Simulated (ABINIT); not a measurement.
# MnRh (Pm-3m) in ABINIT: further runs

One crystal, MnRh, is run at these levels: PBE; tasks: single point.

All numbers are computed with ABINIT 10.8.3 (patched build); they aren't measurements. Logs are shortened: lines on timing, memory, paths and dates and some standing lists are left out, and cuts for length are marked. The log counts tension as positive stress, the text compression.

### 1 The structure

It takes space group Pm-3m (No. 221, cubic). Conventional cell: a = 3.044 Å, b = 3.044 Å, c = 3.044 Å, α = 90.00°, β = 90.00°, γ = 90.00°. Rh (site symmetry m-3m) is surrounded by 8 Mn at 2.64 Å. Around Mn (site symmetry m-3m) lie 8 Rh at 2.64 Å.

### 2 Single point, PBE, collinear spin, ferromagnetic start

The input, run.abi:

```
# Pseudopotentials
pp_dirpath "./"
pseudos "Rh.GGA_PBE-JTH.xml, Mn.GGA_PBE-JTH.xml"

# Structure
acell 3*1.0 Angstrom
rprim
     3.0440000000     0.0000000000     0.0000000000
     0.0000000000     3.0440000000     0.0000000000
     0.0000000000     0.0000000000     3.0440000000
ntypat 2
znucl 45 25
natom 2
typat 1 2
xred
     0.5000000000     0.5000000000     0.5000000000
     0.0000000000     0.0000000000     0.0000000000

# Plane-wave basis
ecut 707.496042 eV
pawecutdg 48.0
pawxcdev 0

# k points
kptopt 1
ngkpt 9 9 9
nshiftk 1
shiftk 0.0 0.0 0.0

# Exchange and correlation
ixc 11

# Bands and occupations
nband 22
occopt 3
tsmear 0.00183747

# Spin
nsppol 2
spinat
     0.0000000000     0.0000000000     0.6000000000
     0.0000000000     0.0000000000     4.0000000000

# SCF cycle
nstep 100
tolvrs 1.0e-9

# Output
iomode 3
prtwf 0
prtden 0
prteig 0
prtebands 0
```

Potentials or basis: JTH PAW PBE v2.0.

The run is started by

```sh
> abinit run.abi > log 2>&1
```

run.abo:

```text
.Version 10.8.3 of ABINIT
 Symmetries : space group Pm -3 m (#221); Bravais cP (primitive cubic)
================================================================================
 Values of the parameters that define the memory need of the present run
     intxc =       0    ionmov =       0      iscf =      17    lmnmax =      18
     lnmax =       6     mgfft =      30  mpssoang =       3    mqgrid =    3001
     natom =       2  nloc_mem =       2    nspden =       2   nspinor =       1
    nsppol =       2      nsym =      48    n1xccc =       1    ntypat =       2
    occopt =       3   xclevel =       2
       mpw =        1223          nfft =       27000          nkpt =          35
 PAW method is used; the additional fine FFT grid is defined by:
   mgfftf=        36    nfftf =     46656
================================================================================
================================================================================

--------------------------------------------------------------------------------
------------- Echo of variables that govern the present computation ------------
--------------------------------------------------------------------------------
 -outvars: echo values of preprocessed input variables --------
            acell      1.8897261259E+00  1.8897261259E+00  1.8897261259E+00 Bohr
              amu      1.02905500E+02  5.49380500E+01
             ecut      2.60000000E+01 Hartree
              ixc          11
         kptrlatt        9    0    0      0    9    0      0    0    9
          kptrlen      5.17709369E+01
            natom           2
            nband          22
            ngfft          30      30      30
          ngfftdg          36      36      36
             nkpt          35
           nspden           2
           nsppol           2
            nstep         100
             nsym          48
           ntypat           2
           occopt           3
        pawecutdg      4.80000000E+01 Hartree
         pawxcdev           0
           prtden           0
        prtebands           0
           prteig           0
            prtwf           0
            rprim      3.0440000000E+00  0.0000000000E+00  0.0000000000E+00
                       0.0000000000E+00  3.0440000000E+00  0.0000000000E+00
                       0.0000000000E+00  0.0000000000E+00  3.0440000000E+00
          spgroup         221
           spinat      0.0000000000E+00  0.0000000000E+00  6.0000000000E-01
                       0.0000000000E+00  0.0000000000E+00  4.0000000000E+00
           tolvrs      1.00000000E-09
           tsmear      1.83747000E-03 Hartree
            typat      1  2
           useylm           1
           xangst      1.5220000000E+00  1.5220000000E+00  1.5220000000E+00
                       0.0000000000E+00  0.0000000000E+00  0.0000000000E+00
            xcart      2.8761631636E+00  2.8761631636E+00  2.8761631636E+00
                       0.0000000000E+00  0.0000000000E+00  0.0000000000E+00
             xred      5.0000000000E-01  5.0000000000E-01  5.0000000000E-01
                       0.0000000000E+00  0.0000000000E+00  0.0000000000E+00
            znucl       45.00000   25.00000

================================================================================

 chkinp: Checking input parameters for consistency.

================================================================================
== DATASET  1 ==================================================================

--- !DatasetInfo
iteration_state: {dtset: 1, }
dimensions: {natom: 2, nkpt: 35, mband: 22, nsppol: 2, nspinor: 1, nspden: 2, mpw: 1223, }
cutoff_energies: {ecut:  26.0, pawecutdg:  48.0, }
electrons: {nelect:   3.20000000E+01, charge:   0.00000000E+00, occopt:   3.00000000E+00, tsmear:   1.83747000E-03, }
meta: {optdriver: 0, ionmov: 0, optcell: 0, iscf: 17, paral_kgb: 0, }
...

 Exchange-correlation functional for the present dataset will be:
  GGA: Perdew-Burke-Ernzerhof functional - ixc=11
  J.P.Perdew, K.Burke, M.Ernzerhof, PRL 77, 3865 (1996)

 Real(R)+Recip(G) space primitive vectors, cartesian coordinates (Bohr,Bohr^-1):
 R(1)=  5.7523263  0.0000000  0.0000000  G(1)=  0.1738427  0.0000000  0.0000000
 R(2)=  0.0000000  5.7523263  0.0000000  G(2)=  0.0000000  0.1738427  0.0000000
 R(3)=  0.0000000  0.0000000  5.7523263  G(3)=  0.0000000  0.0000000  0.1738427
 Unit cell volume ucvol=  1.9034021E+02 bohr^3
 Angles (23,13,12)=  9.00000000E+01  9.00000000E+01  9.00000000E+01 degrees

[... 95 lines left out ...]
cartesian_forces: # hartree/bohr
- [ -0.00000000E+00,  -0.00000000E+00,  -0.00000000E+00, ]
- [ -0.00000000E+00,  -0.00000000E+00,  -0.00000000E+00, ]
force_length_stats: {min:   0.00000000E+00, max:   0.00000000E+00, mean:   0.00000000E+00, }
...

 Integrated electronic and magnetization densities in atomic spheres:
 ------------------------------------------------------------------------------------------------------------
 Radius=ratsph(iatom), smearing ratsm=  0.0000. Diff(up-dn)=approximate z local magnetic moment.
    Atom    Radius    up_density   dn_density  Total(up+dn)  Diff(up-dn)
    1 Rh   2.21251     7.693771     7.177232     14.871004     0.516539
    2 Mn   2.11192     8.273254     4.858083     13.131338     3.415171
 ------------------------------------------------------------------------------------------------------------
  Sum:                15.967026    12.035316     28.002341     3.931710
 Total magnetization (from the atomic spheres):                3.931710
 Total magnetization (exact up - dn):                          4.082655

================================================================================

 ----iterations are completed or convergence reached----

 Mean square residual over all n,k,spin=   38.183E-09; max=  35.085E-06
 reduced coordinates (array xred) for    2 atoms
       0.500000000000      0.500000000000      0.500000000000
       0.000000000000      0.000000000000      0.000000000000
 rms dE/dt=  0.0000E+00; max dE/dt=  0.0000E+00; dE/dt below (all hartree)
    1       0.000000000000      0.000000000000      0.000000000000
    2       0.000000000000      0.000000000000      0.000000000000

 cartesian coordinates (angstrom) at end:
    1      1.52200000000000     1.52200000000000     1.52200000000000
    2      0.00000000000000     0.00000000000000     0.00000000000000

 cartesian forces (hartree/bohr) at end:
    1     -0.00000000000000    -0.00000000000000    -0.00000000000000
    2     -0.00000000000000    -0.00000000000000    -0.00000000000000
 frms,max,avg= 0.0000000E+00 0.0000000E+00   0.000E+00  0.000E+00  0.000E+00 h/b

 cartesian forces (eV/Angstrom) at end:
    1     -0.00000000000000    -0.00000000000000    -0.00000000000000
    2     -0.00000000000000    -0.00000000000000    -0.00000000000000
 frms,max,avg= 0.0000000E+00 0.0000000E+00   0.000E+00  0.000E+00  0.000E+00 e/A
 length scales=  1.889726125908  1.889726125908  1.889726125908 bohr
              =  1.000000000000  1.000000000000  1.000000000000 angstroms
 Fermi (or HOMO) energy (hartree) =   0.42910   Average Vxc (hartree)=  -0.45902
 Magnetization (Bohr magneton)=  4.08266500E+00
 Total spin up =  1.80413325E+01   Total spin down =  1.39586675E+01
 Eigenvalues (hartree) for nkpt=  35  k points, SPIN UP:
 kpt#   1, nband= 22, wtk=  0.00137, kpt=  0.0000  0.0000  0.0000 (reduced coord)
  -2.54508   -2.45513   -1.39511   -1.39511   -1.39511   -1.27362   -1.27362   -1.27362
   0.14110    0.23702    0.23702    0.33270    0.33270    0.33270    0.38799    0.38799
   0.43933    0.43933    0.43933    0.74403    0.74403    0.74403
      occupation numbers for kpt#   1
   1.00000    1.00000    1.00000    1.00000    1.00000    1.00000    1.00000    1.00000
   1.00000    1.00000    1.00000    1.00000    1.00000    1.00000    1.00000    1.00000
   0.00379    0.00379    0.00379    0.00000    0.00000    0.00000
 prteigrs : prtvol=0 or 1, do not print more k-points.

 Eigenvalues (hartree) for nkpt=  35  k points, SPIN DOWN:
 kpt#   1, nband= 22, wtk=  0.00137, kpt=  0.0000  0.0000  0.0000 (reduced coord)
  -2.43933   -2.40376   -1.26349   -1.26349   -1.26349   -1.25056   -1.25056   -1.25056
   0.15611    0.27586    0.27586    0.37634    0.37634    0.37634    0.49049    0.49049
   0.52366    0.52366    0.52366    0.76271    0.76271    0.76271
      occupation numbers for kpt#   1
   1.00000    1.00000    1.00000    1.00000    1.00000    1.00000    1.00000    1.00000
   1.00000    1.00000    1.00000    1.00000    1.00000    1.00000    0.00000    0.00000
   0.00000    0.00000    0.00000    0.00000    0.00000    0.00000
 prteigrs : prtvol=0 or 1, do not print more k-points.

--- !EnergyTerms
iteration_state     : {dtset: 1, }
comment             : Components of total free energy in Hartree
kinetic             :  2.76617849929410E+01
hartree             :  4.13219054422584E+01
xc                  : -8.82419009995988E+00
Ewald energy        : -1.62313309688026E+02
psp_core            :  8.71869215021604E+00
local_psp           : -1.35167233888486E+02
PAW spherical_terms :  1.23509530174484E+01
internal            : -2.16251398073608E+02
'-kT*entropy'       : -5.83726786831431E-04
total_energy        : -2.16251981800395E+02
total_energy_eV     : -5.88451620322941E+03
...

--- !EnergyTermsDC
iteration_state     : {dtset: 1, }
comment             : '"Double-counting" decomposition of free energy'
band_energy         : -2.00837432385375E+01
Ewald energy        : -1.62313309688026E+02
psp_core            :  8.71869215021604E+00
xc_dc               : -3.86438774154421E+01
PAW spherical_terms : -3.92915766321912E+00
internal            : -2.16251395855009E+02
'-kT*entropy'       : -5.83726786831431E-04
total_energy_dc     : -2.16251979581796E+02
total_energy_dc_eV  : -5.88451614285824E+03
...

--- !EnergyTermsWithPAWCore
iteration_state     : {dtset: 1, }
comment             : 'Components of total free energy, including PAW core contributions'
Total energy        : -5.94303435063005E+03
Total energy DC     : -5.94303434841145E+03
Total energy (eV)   : -1.61718203188127E+05
Total energy DC (eV): -1.61718203127756E+05
...

 Cartesian components of stress tensor (hartree/bohr^3)
  sigma(1 1)=  5.87263249E-05  sigma(3 2)=  0.00000000E+00
  sigma(2 2)=  5.87263249E-05  sigma(3 1)=  0.00000000E+00
  sigma(3 3)=  5.87263249E-05  sigma(2 1)=  0.00000000E+00

-Cartesian components of stress tensor (GPa)         [Pressure= -1.7278E+00 GPa]
- sigma(1 1)=  1.72778813E+00  sigma(3 2)=  0.00000000E+00
- sigma(2 2)=  1.72778813E+00  sigma(3 1)=  0.00000000E+00
- sigma(3 3)=  1.72778813E+00  sigma(2 1)=  0.00000000E+00

== END DATASET(S) ==============================================================
================================================================================

 -outvars: echo values of variables after computation  --------
            acell      1.8897261259E+00  1.8897261259E+00  1.8897261259E+00 Bohr
           etotal     -2.1625197958E+02
            fcart     -0.0000000000E+00 -0.0000000000E+00 -0.0000000000E+00
                      -0.0000000000E+00 -0.0000000000E+00 -0.0000000000E+00
            rprim      3.0440000000E+00  0.0000000000E+00  0.0000000000E+00
                       0.0000000000E+00  3.0440000000E+00  0.0000000000E+00
                       0.0000000000E+00  0.0000000000E+00  3.0440000000E+00
           strten      5.8726324940E-05  5.8726324940E-05  5.8726324940E-05
                       0.0000000000E+00  0.0000000000E+00  0.0000000000E+00
           xangst      1.5220000000E+00  1.5220000000E+00  1.5220000000E+00
                       0.0000000000E+00  0.0000000000E+00  0.0000000000E+00
             xred      5.0000000000E-01  5.0000000000E-01  5.0000000000E-01
                       0.0000000000E+00  0.0000000000E+00  0.0000000000E+00
 Calculation completed.
```

Run time: 1.7 min. Hardware: 1 thread of Arm Neoverse V2, shared host; peak memory 0.16 GiB.

Results:

| Quantity | Value |
| --- | --- |
| Free energy | -5884.5161 eV |
| Pressure | -1.7 GPa |
| Band gap on the k mesh | none (metal or under the smearing width) |
| Net moment | 4.08 μB per cell |
| Site moments | Rh +0.52; Mn +3.42 μB |
| Valence electrons inside the program's atomic spheres | Rh 14.87; Mn 13.13 |

Caveat: small starting moments can end in a higher magnetic state in this program.

[end of part 1 of 2]
